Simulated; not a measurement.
How much do the gradients of BaZrB2O6 depend on the method?

Cell: an entry of the Crystallography Open Database (COD), its atoms then relaxed with PBE in this cell.

Space group R-3c:H (No. 167); a = 5.1670, c = 33.9130 Å, γ = 120.00°.

```csv
site,Wyckoff,site symmetry,x,y,z
Ba,6a,32,0.0000,0.0000,0.7500
Zr,6b,-3.,0.0000,0.0000,0.0000
B,12c,3.,0.0000,0.0000,0.8692
O,36f,1,0.2125,0.2991,0.1300
```

One atom of each set is listed; the run and its k-mesh use a cell of 20 atoms with edges of 11.69, 11.69, 11.69 Å.

First run. All values are calculated (DFT, PBE, plane waves and PAW, scalar-relativistic, 420 eV cutoff, Γ-centred 5×5×5 k-points, Fermi–Dirac smearing 0.02 eV), not measured.

```
site  V_zz (10²¹ V/m²)     η
  Ba              0.62  0.00
  Zr             -0.79  0.00
   B              2.56  0.00
   O             -5.27  0.98
```

Second run. The same atoms and settings, except that the functional is r2SCAN and the cutoff is 500 eV.

Task: What does the second run give?

Result: 

```
site   V_zz     η  change of V_zz
  Ba   0.81  0.00           +0.19
  Zr  -0.98  0.00           -0.19
   B   2.69  0.00           +0.13
   O  -5.44  0.96           -0.17
```

The largest change of V_zz is on Ba, from 0.62 to 0.81. In per cent, |V_zz| changes by +30 on Ba, +23 on Zr, +5 on B, +3 on O (all sites that start above 0.5).

Without spin–orbit coupling (the program notes it for Ba and Zr) the gradients can shift by some per cent, and by up to a factor of two, as the program warns.
For the second run: The largest force is 0.3 eV/Å, so the atoms aren't at the calculated equilibrium and relaxing them would move these values.

Run times: of two timed runs behind this (inputs of 20 atoms), the shorter took 2.7 min of wall time and the longer 4.8 min, on one thread of Arm Neoverse V1. Launch command: `dft run input.yaml --threads 1 --pin off --max-ram 3072MiB --backend cpu --events-out ev --progress --plain --runs-dir out`. The hosts were shared, so the times are rough. The program was a development build.
